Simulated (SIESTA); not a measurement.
**TePdSe under changes of volume**

One of the cells (22.840 Å³/atom); the others are scaled copies at fixed shape and fractional positions:

```
CELL_PARAMETERS angstrom
3.95345 0.00000 0.00000
-1.97673 3.42379 0.00000
0.00000 0.00000 5.06220
ATOMIC_POSITIONS crystal
Te 0.00000 0.00000 0.73055
Pd 0.33333 0.66667 0.00891
Se 0.66667 0.33333 0.26054
```

The cell comes from a database or a generator and needn't be the stable form of this composition.

- Program: SIESTA 5.4.2
- Functional: PBEsol
- Potentials or basis: PseudoDojo 0.4 standard (PBEsol files)
- Basis: DZP (energy shift 0.003 Ry; two zetas on semicore shells)
- Grid cutoff: 800 Ry
- Energy shift: 0.003 Ry
- k mesh: 8 × 8 × 5
- Occupations: fermi-dirac, width 0.05 eV
- Spin: no spin polarisation

```csv
volume (Å³/atom),energy over the lowest point (meV/atom),pressure (GPa),largest force (eV/Å)
21.049,22.11,6.6,0.952
21.497,7.54,3.9,0.727
21.945,0.00,1.6,0.505
22.840,?,?,?
23.288,11.77,-4.1,0.131
23.736,25.17,-5.5,0.234
```

Q: What does the run at 22.840 Å³/atom give?

A: Energy over the lowest point 2.59 meV/atom; pressure -2.4 GPa; largest force 0.143 eV/Å.

Worked out: A Birch-Murnaghan fit of order 3 (a polynomial in V^(-2/3)) to the other rows has its minimum at 22.27 Å³/atom with B0 = V·E''(V) = 101 GPa and B' = 4.9 at fixed shape and positions, which overstates the stiffness. It gives 2.74 meV/atom at 22.840 Å³/atom, against the run's 2.59, and -dE/dV = -2.4 GPa, against -2.4.

Energies are extrapolated to zero smearing.

Caveats: the basis of atomic orbitals isn't converged, which shifts pressures, moduli and gaps.

Time and hardware: 6 timed runs behind this (PBEsol single point; inputs of 3 atoms) took 56 to 68 s of wall time each (median 61 s), on one thread of Arm Neoverse V2. Launch command of the longest: `siesta < TePdSe.fdf > TePdSe.out 2>&1`. The hosts were shared with other jobs.
